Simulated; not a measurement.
**SCF log, NaNbO₂**

The cell (8 atoms) is NaNbO₂ in the coordinates of a database entry, unrelaxed (space group P6_3/mmc). Forces or pressure are large there, so the entry is far from the computed equilibrium and may be faulty or of a sample under other conditions. Source: COD entry 1542166; it may be a high-temperature, high-pressure or metastable form.

All numbers below come from DFT, PBE, PAW, plane waves, scalar-relativistic (development build ahead of 0.2.0).

Input:

```yaml
crystal:
  lattice:
    - [2.95500214, 0.0, 0.0]
    - [-1.47750107, 2.55910692, 0.0]
    - [0.0, 0.0, 11.647]
  atoms:
    - { symbol: Nb, position: [0.66666667, 0.33333333, 0.25] }
    - { symbol: Nb, position: [0.33333333, 0.66666667, 0.75] }
    - { symbol: O, position: [0.33333333, 0.66666667, 0.1418] }
    - { symbol: O, position: [0.66666667, 0.33333333, 0.6418] }
    - { symbol: O, position: [0.33333333, 0.66666667, 0.3582] }
    - { symbol: O, position: [0.66666667, 0.33333333, 0.8582] }
    - { symbol: Na, position: [0.0, 0.0, 0.0] }
    - { symbol: Na, position: [0.0, 0.0, 0.5] }
hamiltonian:
  xc: pbe
  pseudopotentials: { kind: paw }
basis:
  ecutwfc: 420
kpoints:
  mp_grid: { grid: [8, 8, 2] }
scf:
  occupations: { method: fermi_dirac, width: 0.02 }
  lower_state_search: "off"
output:
  forces: true
  stress: true
magnetization:
  spin_polarized: true
```

What the program printed (shortened):

```
band count auto-derived: 45 (N_el = 68.0; filled up to band 34; 42 by the electrons, moments and atoms)
Pseudopotentials: kind: paw
Pseudopotential: Nb, paw, valence charge 13, recommended cutoff 420 eV (normal), Nb.paw
Pseudopotential: O, paw, valence charge 6, recommended cutoff 420 eV (normal), O.paw
Pseudopotential: Na, paw, valence charge 9, recommended cutoff 420 eV (normal), Na.paw
Functional definition: PBE
Crystal: 8 atoms, lattice volume = 88.077 Å³
Basis set: ecut = 420 eV, 1683 PW (Γ), exchange–correlation on 40×40×160 points (8 copies of the dense FFT grid, shifted against one another)
Bands: 45, of which v1, the nominal top of the filled ones, is band 34 counted from 1 (33 counted from 0)
Symmetry: 24 space group operations
Space group: P63/mmc (ITA 194), of the structure as read, at distance tolerance 4.4e-5 Å
k-points: 20 of 128
Non-local potential: Nb, projectors of the file, l = 0: 3, l = 1: 2, l = 2: 2, l = 3: 1
Non-local potential: O, projectors of the file, l = 0: 2, l = 1: 2, l = 2: 1
Non-local potential: Na, projectors of the file, l = 0: 3, l = 1: 2, l = 2: 1
Initial density: superposition of atomic densities (chi_scale 0.1, normalization cell, long waves kept (reshape's long-wave potential 0.13 eV rms))
Initial wavefunctions: pseudopotential atomic-orbital guess
Functional: x = pbe(κ = 0.804, μ = 0.2195149727645171), c = pbe(β = 0.06672455060314922)
SCF iter   1: F=—  HF=-14355.717685 eV  |F-HF|=—  |Δ(HF+E_count)|=         —  Δρ=3.56e-2 (↑3.56e-2 ↓3.56e-2)  dr2=3.07e0  dr2_m=0.00e0  M=0.000 μB ∫|m|=0.000 μB  β_m=0.30  ethr=3.10e-3  ⟨swp⟩=6.0  Hψ=3673  notcnv=0  defer=1
preconditioner: auto → Resta (q_TF=auto, 2.613 Å⁻¹)  ε∞=4.7  [insulator: Δε(μ)=0.607 eV  Ē_g=12.286 eV  σ=0.020 eV  W_gap=1.00  n_scr=26 (ndim 8)  ℏωp=23.7 eV  f_vac=0.000  D(μ)=0.00/eV (n_scr^D=0)  ε∞_Penn≈4.7]
spin=Collinear: Resta preconditioning applied to the charge; magnetization (m = ρ↑ − ρ↓) channel mixes plain (no charge-response kernel on spin).
SCF iter   2: F=—  HF=-14355.208403 eV  |F-HF|=—  |Δ(HF+E_count)|=   5.09e-1  Δρ=2.42e-2 (↑2.42e-2 ↓2.42e-2)  dr2=1.47e0  dr2_m=0.00e0  M=0.000 μB ∫|m|=0.000 μB  β_m=0.59  ethr=3.10e-3  ⟨swp⟩=2.0  Hψ=1325  notcnv=0  defer=52
SCF iter   3: F=—  HF=-14353.451054 eV  |F-HF|=—  |Δ(HF+E_count)|=    1.76e0  Δρ=1.29e-2 (↑1.29e-2 ↓1.28e-2)  dr2=8.02e-2  dr2_m=1.16e-1  M=1.169 μB ∫|m|=1.169 μB  ethr=2.16e-3  ⟨swp⟩=2.9  Hψ=1611  notcnv=0  defer=82
Mixer restart at iter 3: flushing history
SCF iter   4: F=—  HF=-14354.820133 eV  |F-HF|=—  |Δ(HF+E_count)|=         —  Δρ=1.28e-2 (↑1.23e-2 ↓1.28e-2)  dr2=5.50e-2  dr2_m=1.10e-1  M=0.000 μB ∫|m|=0.111 μB  β_m=0.59  ethr=1.18e-4  ⟨swp⟩=3.7  Hψ=4186  notcnv=0  defer=114
SCF iter   5: F=—  HF=-14354.898962 eV  |F-HF|=—  |Δ(HF+E_count)|=   7.88e-2  Δρ=5.79e-3 (↑5.29e-3 ↓5.79e-3)  dr2=1.96e-2  dr2_m=1.96e-2  M=0.000 μB ∫|m|=0.058 μB  β_m=0.80  ethr=8.08e-5  ⟨swp⟩=2.2  Hψ=2795  notcnv=0  defer=108
Mixer restart at iter 5: flushing history
SCF iter   6: F=—  HF=-14354.923543 eV  |F-HF|=—  |Δ(HF+E_count)|=         —  Δρ=1.53e-3 (↑1.53e-3 ↓1.53e-3)  dr2=7.15e-3  dr2_m=0.00e0  M=0.000 μB ∫|m|=0.000 μB  β_m=0.80  ethr=2.88e-5  ⟨swp⟩=4.5  Hψ=2292  notcnv=0  defer=71
SCF iter   7: F=—  HF=-14354.924347 eV  |F-HF|=—  |Δ(HF+E_count)|=   8.04e-4  Δρ=1.45e-3 (↑1.45e-3 ↓1.45e-3)  dr2=6.49e-3  dr2_m=0.00e0  M=0.000 μB ∫|m|=0.000 μB  β_m=0.62  ethr=1.05e-5  ⟨swp⟩=2.0  Hψ=1573  notcnv=0  defer=67
SCF iter   8: F=—  HF=-14354.922967 eV  |F-HF|=—  |Δ(HF+E_count)|=   1.38e-3  Δρ=2.39e-4 (↑2.39e-4 ↓2.39e-4)  dr2=2.08e-4  dr2_m=0.00e0  M=0.000 μB ∫|m|=0.000 μB  β_m=0.81  ethr=9.54e-6  ⟨swp⟩=2.0  Hψ=1315  notcnv=0  defer=67
SCF iter   9: F=—  HF=-14354.923214 eV  |F-HF|=—  |Δ(HF+E_count)|=   2.47e-4  Δρ=3.00e-5 (↑3.00e-5 ↓3.00e-5)  dr2=5.04e-6  dr2_m=0.00e0  M=0.000 μB ∫|m|=0.000 μB  β_m=0.85  ethr=3.06e-7  ⟨swp⟩=2.0  Hψ=1347  notcnv=0  defer=67
SCF iter  10: F=—  HF=-14354.923253 eV  |F-HF|=—  |Δ(HF+E_count)|=   3.88e-5  Δρ=1.65e-5 (↑1.65e-5 ↓1.65e-5)  dr2=6.98e-7  dr2_m=0.00e0  M=0.000 μB ∫|m|=0.000 μB  β_m=0.87  ethr=7.41e-9  ⟨swp⟩=2.0  Hψ=1473  notcnv=0  defer=67
SCF iter  11: F=-14354.923253 eV  HF=-14354.923253 eV  |F-HF|=5.11e-9  |Δ(HF+E_count)|=   1.42e-7  Δρ=2.94e-6 (↑2.94e-6 ↓2.94e-6)  dr2=3.76e-8  dr2_m=0.00e0  M=0.000 μB ∫|m|=0.000 μB  ethr=1.47e-10  ⟨swp⟩=2.4  Hψ=3132  notcnv=0
SCF 1 converged in 11 iterations: F = -14354.923253 eV  dr2 = 3.76e-8
  greatest PAW one-centre occupation: 0.999 electrons in one spin orbital (limit 2), on the Na atom at site 7 (counted from 0), in its partial waves of l = 0
SCF converged after 11 iterations
Magnetization: 0.0000 μB (34.0000 up, 34.0000 down)
Absolute magnetization: 0.0000 μB (∫|ρ↑−ρ↓|)
Spin contamination: 0.0000 ħ² per cell (⟨S²⟩ above its minimum at these occupations)
Per-site moments (μB) at R_I (Å): [(0.0, 0.8749), (0.0, 0.8749), (0.0, 0.8749), (0.0, 0.8749), (0.0, 0.8749), (0.0, 0.8749), (0.0, 0.9794), (0.0, 0.9794)]
Free energy (F): -14354.923253 eV
Harris-Foulkes:  -14354.923253 eV  (|F-HF|=5.11e-9)
Internal energy: -14354.923253 eV  (E = F + TS)
E sigma→0 (E₀):  -14354.923253 eV
Fermi energy:    14.334032 eV
--- Per-component energies (eV) ---
  E_band       = -500.376315
  E_kinetic    = 1743.933909
  E_local      = -4930.772797  (includes V_loc(G=0)·N_el)
  E_nonlocal   = 658.465918
  E_hartree    = 1687.125973
  E_xc         = -730.247212
  E_vxc        = -910.982269  (∫ρ·V_xc dr)
  E_paw        = -7304.229974  (= ΣΔE_a)
  E_vpaw       = -435.283549  (= ΣTr[D̂ρ^β])
  E_aug_tail   = 0.010058  (compensation charges beyond the density's cutoff)
  E_ewald      = -5479.209128
  E_smearing   = -0.000000  (= −TS)
  E_closure    = -0.000000  (closes the sum)
  Σ components = -14354.923253   (vs F -14354.923253, Δ=0.00e0)
--- Forces (eV/Å), atoms counted from 1 ---
  atom   1  Nb    -0.00000000     0.00000000     0.00000000
  atom   2  Nb     0.00000000    -0.00000000    -0.00000000
  atom   3  O      0.00000000     0.00000000    -1.20907314
  atom   4  O      0.00000000    -0.00000000    -1.20907314
  atom   5  O      0.00000000     0.00000000     1.20907314
  atom   6  O     -0.00000000    -0.00000000     1.20907314
  atom   7  Na    -0.00000000     0.00000000     0.00000000
  atom   8  Na    -0.00000000    -0.00000000     0.00000000
  max |Σ_I F_I| component: 2.22e-16 eV/Å
--- Stress (GPa, compression-positive) ---
        6.489517       0.000000      -0.000000
        0.000000       6.489517       0.000000
       -0.000000       0.000000       8.328961
  P = ⅓ Tr σ = 7.1027 GPa (71.027 kbar)
```

Gaps of semilocal functionals run low against measured ones.

The run took 3 s on 2 threads of Arm Neoverse V2, on a shared host, peak memory 0.42 GiB.
